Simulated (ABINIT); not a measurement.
# AlAs (F-43m) in ABINIT: settings compared

The runs below take AlAs through band structure, dielectric tensor, single point, with r2SCAN, TB-mBJ, PBE, PBE-EpsX.

Program: ABINIT 10.8.3 (patched build). These are calculated values, not measurements. Logs are shortened: lines on timing, memory, paths and dates and some standing lists are left out, and cuts for length are marked. The log counts tension as positive stress, the text compression.

**Experimental background.**

A printed reference work, textbook reports, for a bulk crystal of AlAs: high-frequency dielectric constant 8.16.

How close the calculation comes is told below.

## (1) The crystal as given

It takes space group F-43m (No. 216, cubic). The conventional cell has a = 5.661 Å, b = 5.661 Å, c = 5.661 Å, α = 90.00°, β = 90.00°, γ = 90.00°. As (site symmetry -43m) has 4 Al at 2.45 Å as nearest neighbours. Around Al (site symmetry -43m) lie 4 As at 2.45 Å.

## (2) Band structure, r2SCAN

File run.abi:

```
# Datasets: ground state, then fixed potential
ndtset 2

# Pseudopotentials
pp_dirpath "./"
pseudos "As.GGA_PBE-JTH.xml, Al.GGA_PBE-JTH.xml"

# Structure
acell 4.0027900669 4.0027900669 4.0027900669 Angstrom
rprim
     0.0000000000     0.7071067812     0.7071067812
     0.7071067812     0.0000000000     0.7071067812
     0.7071067812     0.7071067812     0.0000000000
ntypat 2
znucl 33 13
natom 2
typat 1 2
xred
     0.7500000000     0.7500000000     0.7500000000
     0.0000000000     0.0000000000     0.0000000000

# Plane-wave basis
ecut 18.0
pawecutdg 36.0

# Exchange and correlation
ixc -497498
usekden 1
pawxcdev 0

# Bands and occupations
occopt 3
tsmear 0.00183747

# SCF cycle
nstep 100

# Output
iomode 3
prtwf 0
prteig 0
prtebands 0
prtden1 1
prtkden1 1

# Dataset 1
kptopt1 1
ngkpt1 8 8 8
nshiftk1 1
shiftk1 0.0 0.0 0.0
nband1 13
tolvrs1 1.0e-7

# Dataset 2: bands along G-X-W-K-G-L-U-W-L-K
iscf2 -2
getden2 1
getkden2 1
nband2 19
nbdbuf2 4
tolwfr2 1.0e-11
kptopt2 -9
ndivsm2 8
prteig2 1
prtvol2 -3
kptbounds2
     0.0000000000     0.0000000000     0.0000000000
     0.5000000000     0.0000000000     0.5000000000
     0.5000000000     0.2500000000     0.7500000000
     0.3750000000     0.3750000000     0.7500000000
     0.0000000000     0.0000000000     0.0000000000
     0.5000000000     0.5000000000     0.5000000000
     0.6250000000     0.2500000000     0.6250000000
     0.5000000000     0.2500000000     0.7500000000
     0.5000000000     0.5000000000     0.5000000000
     0.3750000000     0.3750000000     0.7500000000
```

Potentials or basis: JTH PAW PBE v2.0.

Started as:

```bash
$ abinit run.abi > log 2>&1
```

run.abo:

```text
.Version 10.8.3 of ABINIT
 DATASET    1 : space group F-4 3 m (#216); Bravais cF (face-center cubic)
================================================================================
 Values of the parameters that define the memory need for DATASET  1.
     intxc =       0    ionmov =       0      iscf =      17    lmnmax =      18
     lnmax =       6     mgfft =      30  mpssoang =       3    mqgrid =    3001
     natom =       2  nloc_mem =       2    nspden =       1   nspinor =       1
    nsppol =       1      nsym =      24    n1xccc =       1    ntypat =       2
    occopt =       3   xclevel =       2
       mpw =        1135          nfft =       27000          nkpt =          29
 PAW method is used; the additional fine FFT grid is defined by:
   mgfftf=        45    nfftf =     91125
================================================================================
================================================================================

 DATASET    2 : space group F-4 3 m (#216); Bravais cF (face-center cubic)
================================================================================
 Values of the parameters that define the memory need for DATASET  2.
     intxc =       0    ionmov =       0      iscf =      -2    lmnmax =      18
     lnmax =       6     mgfft =      30  mpssoang =       3    mqgrid =    3001
     natom =       2  nloc_mem =       2    nspden =       1   nspinor =       1
    nsppol =       1      nsym =      24    n1xccc =       1    ntypat =       2
    occopt =       3   xclevel =       2
       mpw =        1135          nfft =       27000          nkpt =         139
 PAW method is used; the additional fine FFT grid is defined by:
   mgfftf=        45    nfftf =     91125
================================================================================
================================================================================

--------------------------------------------------------------------------------
------------- Echo of variables that govern the present computation ------------
--------------------------------------------------------------------------------
 -outvars: echo values of preprocessed input variables --------
            acell      7.5641769659E+00  7.5641769659E+00  7.5641769659E+00 Bohr
              amu      7.49215900E+01  2.69815390E+01
             ecut      1.80000000E+01 Hartree
           getden1          0
           getden2          1
          getkden1          0
          getkden2          1
             iscf1         17
             iscf2         -2
              ixc     -497498
           jdtset        1    2
           kptopt1          1
           kptopt2         -9
         kptrlatt        8    0    0      0    8    0      0    0    8
          kptrlen1     6.05134157E+01
          kptrlen2     3.00000000E+01
            natom           2
            nband1         13
            nband2         19
           nbdbuf1          0
           nbdbuf2          4
           ndtset           2
           ndivsm1          0
           ndivsm2          8
            ngfft          30      30      30
          ngfftdg          45      45      45
             nkpt1         29
             nkpt2        139
            nstep         100
             nsym          24
           ntypat           2
           occopt           3
        pawecutdg      3.60000000E+01 Hartree
         pawxcdev           0
        prtebands           0
           prteig1          0
           prteig2          1
          prtkden           1
           prtvol1          0
           prtvol2         -3
            prtwf           0
            rprim      0.0000000000E+00  7.0710678120E-01  7.0710678120E-01
                       7.0710678120E-01  0.0000000000E+00  7.0710678120E-01
                       7.0710678120E-01  7.0710678120E-01  0.0000000000E+00
           shiftk1     0.00000000E+00  0.00000000E+00  0.00000000E+00
           shiftk2     5.00000000E-01  5.00000000E-01  5.00000000E-01
          spgroup         216
           tolvrs1     1.00000000E-07
           tolvrs2     0.00000000E+00
           tolwfr1     0.00000000E+00
           tolwfr2     1.00000000E-11
           tsmear      1.83747000E-03 Hartree
            typat      1  2
          usekden           1
           useylm           1
           xangst      4.2456000000E+00  4.2456000000E+00  4.2456000000E+00
[... 254 lines left out ...]
 -1.1289E+00 -1.1289E+00 -1.1289E+00 -1.1285E+00 -1.1285E+00 -2.9128E-01
  1.6218E-01  1.6218E-01  1.6218E-01  2.6025E-01  3.3460E-01  3.3460E-01
  3.3460E-01  5.1607E-01  5.1607E-01  5.1921E-01  6.1493E-01  6.1493E-01
  6.1493E-01
 Non-SCF case, kpt    2 (  0.02174  0.00000  0.02174), residuals and eigenvalues=
  5.75E-12  5.70E-12  4.36E-12  9.93E-12  4.69E-12  7.08E-12  5.92E-12  4.44E-12
  3.38E-12  7.98E-12  7.31E-12  1.43E-12  3.04E-12  6.41E-12  2.60E-12  5.79E-12
[... 1087 lines left out ...]
  3.50E-12  3.00E-12  8.47E-12  2.02E-12  4.39E-12  9.59E-12  8.42E-12  3.12E-09
  4.95E-08  9.57E-07  1.48E-05
 -1.1289E+00 -1.1288E+00 -1.1288E+00 -1.1285E+00 -1.1285E+00 -2.1743E-01
 -3.1202E-02  3.1850E-02  9.5494E-02  2.6180E-01  3.7456E-01  4.7687E-01
  4.8121E-01  5.0813E-01  5.4156E-01  7.3443E-01  7.5737E-01  7.8216E-01
  8.0430E-01
 Non-SCF case, kpt  139 (  0.37500  0.37500  0.75000), residuals and eigenvalues=
  9.40E-12  6.19E-12  3.27E-12  7.55E-12  6.63E-12  5.40E-12  3.69E-12  1.11E-12
  9.31E-12  3.05E-12  3.34E-12  8.99E-12  3.63E-12  7.05E-12  1.70E-12  5.13E-08
  3.24E-07  4.26E-05  3.03E-05
 -1.1289E+00 -1.1288E+00 -1.1288E+00 -1.1285E+00 -1.1285E+00 -2.1660E-01
 -3.2174E-02  3.3169E-02  9.3350E-02  2.5879E-01  3.6231E-01  4.8649E-01
  4.9602E-01  5.0791E-01  5.4656E-01  7.3737E-01  7.6832E-01  7.8516E-01
  8.0080E-01

Result for kinetic energy density :

--------------------------------------------------------------------------------
 Total kinetic energy density [Ha/Bohr^3]
)     Maximum=    1.9950E-01  at reduced coord.    0.7333    0.7333    0.8444
)     Minimum=    1.2059E-03  at reduced coord.    0.2444    0.2444    0.2444
   Integrated=    4.7736E+00
--------------------------------------------------------------------------------

--- !ResultsGS
iteration_state: {dtset: 2, }
comment   : Summary of ground state results
lattice_vectors:
- [  0.0000000,   5.3486808,   5.3486808, ]
- [  5.3486808,   0.0000000,   5.3486808, ]
- [  5.3486808,   5.3486808,   0.0000000, ]
lattice_lengths: [   7.56418,    7.56418,    7.56418, ]
lattice_angles: [ 60.000,  60.000,  60.000, ] # degrees, (23, 13, 12)
lattice_volume:   3.0603426E+02
convergence: {deltae:  0.000E+00, res2:  0.000E+00, residm:  9.988E-12, diffor:  0.000E+00, }
etotal    :  -1.06876813E+02
entropy   :   0.00000000E+00
fermie    :   1.95448006E-01
cartesian_stress_tensor: null
pressure_GPa: null
xred      :
- [  7.5000E-01,   7.5000E-01,   7.5000E-01, As]
- [  0.0000E+00,   0.0000E+00,   0.0000E+00, Al]
cartesian_forces: null
force_length_stats: {min: null, max: null, mean: null, }
...

 Integrated electronic density in atomic spheres:
 ------------------------------------------------
 Atom  Sphere_radius  Integrated_density
    1        2.10392         12.78886711
    2        1.90363          0.72348277

================================================================================

 ----iterations are completed or convergence reached----

 Mean square residual over all n,k,spin=   50.683E-13; max=  99.877E-13
 reduced coordinates (array xred) for    2 atoms
       0.750000000000      0.750000000000      0.750000000000
       0.000000000000      0.000000000000      0.000000000000

 cartesian coordinates (angstrom) at end:
    1      4.24560000003749     4.24560000003749     4.24560000003749
    2      0.00000000000000     0.00000000000000     0.00000000000000
 length scales=  7.564176965945  7.564176965945  7.564176965945 bohr
              =  4.002790066900  4.002790066900  4.002790066900 angstroms
 Eigenvalues (hartree) for nkpt= 139  k points:
 kpt#   1, nband= 19, wtk=  1.00000, kpt=  0.0000  0.0000  0.0000 (reduced coord)
  -1.12890   -1.12890   -1.12890   -1.12851   -1.12851   -0.29128    0.16218    0.16218
   0.16218    0.26025    0.33460    0.33460    0.33460    0.51607    0.51607    0.51921
   0.61493    0.61493    0.61493
 kpt#   2, nband= 19, wtk=  1.00000, kpt=  0.0217  0.0000  0.0217 (reduced coord)
  -1.12890   -1.12890   -1.12890   -1.12851   -1.12851   -0.29104    0.15990    0.16149
   0.16149    0.26266    0.33372    0.33567    0.33567    0.51273    0.51640    0.52060
   0.61549    0.61549    0.61724
 kpt#   3, nband= 19, wtk=  1.00000, kpt=  0.0435  0.0000  0.0435 (reduced coord)
  -1.12890   -1.12890   -1.12890   -1.12851   -1.12851   -0.29031    0.15365    0.15948
   0.15948    0.26928    0.33117    0.33882    0.33882    0.50376    0.51739    0.52474
   0.61716    0.61716    0.62314
 kpt#   4, nband= 19, wtk=  1.00000, kpt=  0.0652  0.0000  0.0652 (reduced coord)
  -1.12890   -1.12890   -1.12890   -1.12851   -1.12851   -0.28911    0.14466    0.15629
   0.15629    0.27878    0.32717    0.34389    0.34389    0.49145    0.51902    0.53138
   0.61994    0.61994    0.63070
 kpt#   5, nband= 19, wtk=  1.00000, kpt=  0.0870  0.0000  0.0870 (reduced coord)
[... 525 lines left out ...]
   0.10088    0.26955    0.39755    0.44698    0.45021    0.51761    0.54280    0.69550
   0.74663    0.76237    0.82469
 kpt# 137, nband= 19, wtk=  1.00000, kpt=  0.3929  0.3929  0.7143 (reduced coord)
  -1.12890   -1.12884   -1.12884   -1.12852   -1.12849   -0.21878   -0.03068    0.03277
   0.09802    0.26540    0.38680    0.46308    0.46425    0.51266    0.54081    0.71739
   0.75139    0.77301    0.81363
 kpt# 138, nband= 19, wtk=  1.00000, kpt=  0.3839  0.3839  0.7321 (reduced coord)
  -1.12890   -1.12884   -1.12883   -1.12852   -1.12849   -0.21743   -0.03120    0.03185
   0.09549    0.26180    0.37456    0.47687    0.48121    0.50813    0.54156    0.73443
   0.75737    0.78216    0.80430
 kpt# 139, nband= 19, wtk=  1.00000, kpt=  0.3750  0.3750  0.7500 (reduced coord)
  -1.12891   -1.12884   -1.12883   -1.12852   -1.12849   -0.21660   -0.03217    0.03317
   0.09335    0.25879    0.36231    0.48649    0.49602    0.50791    0.54656    0.73737
   0.76832    0.78516    0.80080

== END DATASET(S) ==============================================================
================================================================================

 -outvars: echo values of variables after computation  --------
            acell      7.5641769659E+00  7.5641769659E+00  7.5641769659E+00 Bohr
           etotal1    -1.0687681294E+02
            fcart1    -1.0068446072E-28 -9.4224074193E-46  1.0068446072E-28
                       1.0068446072E-28  9.4224074193E-46 -1.0068446072E-28
            rprim      0.0000000000E+00  7.0710678120E-01  7.0710678120E-01
                       7.0710678120E-01  0.0000000000E+00  7.0710678120E-01
                       7.0710678120E-01  7.0710678120E-01  0.0000000000E+00
           strten1    -1.8415992068E-05 -1.8415992068E-05 -1.8415992068E-05
                       0.0000000000E+00  0.0000000000E+00  0.0000000000E+00
           xangst      4.2456000000E+00  4.2456000000E+00  4.2456000000E+00
                       0.0000000000E+00  0.0000000000E+00  0.0000000000E+00
             xred      7.5000000000E-01  7.5000000000E-01  7.5000000000E-01
                       0.0000000000E+00  0.0000000000E+00  0.0000000000E+00
 Calculation completed.
```

Wall time 2.9 min (1 thread of Intel Xeon Platinum 8488C (Sapphire Rapids), shared host); peak memory 0.15 GiB.

Results:

| Quantity | Value |
| --- | --- |
| Free energy | -2908.2662 eV |
| Pressure | 0.5 GPa |
| Band gap on the k mesh | 1.80 eV, indirect (least direct gap 2.67 eV) |
| Band gap along the path | 1.80 eV, indirect (least direct gap 2.67 eV) |
| Valence electrons inside the program's atomic spheres | As 12.79; Al 0.72 |

Levels at the corners of the path, in eV from the valence-band top:
```csv
point,band 6,band 7,band 8,band 9,band 10,band 11,band 12,band 13
Γ,-12.34,0.00,0.00,0.00,2.67,4.69,4.69,4.69
X,-10.27,-5.56,-2.26,-2.26,1.80,2.68,11.20,11.20
W,-10.24,-5.20,-3.28,-2.89,4.74,6.17,6.29,6.57
K,-10.31,-5.29,-3.51,-1.87,2.63,5.45,8.82,9.08
Γ,-12.34,0.00,0.00,0.00,2.67,4.69,4.69,4.69
L,-10.85,-5.72,-0.86,-0.86,2.63,5.11,5.11,8.41
U,-10.31,-5.29,-3.51,-1.87,2.63,5.45,8.82,9.08
W,-10.24,-5.20,-3.28,-2.89,4.74,6.17,6.29,6.57
L,-10.85,-5.72,-0.86,-0.86,2.63,5.11,5.11,8.41
K,-10.31,-5.29,-3.51,-1.87,2.63,5.45,8.82,9.08
```

Caveat: totals of a meta-GGA on PAW files have another zero than those of a GGA; the PAW data sets were made with another functional, which shifts forces and pressure a little. r2SCAN opens gaps a little over a GGA but as a rule still falls short of measured ones.

(Continued in part 2 of 3.)
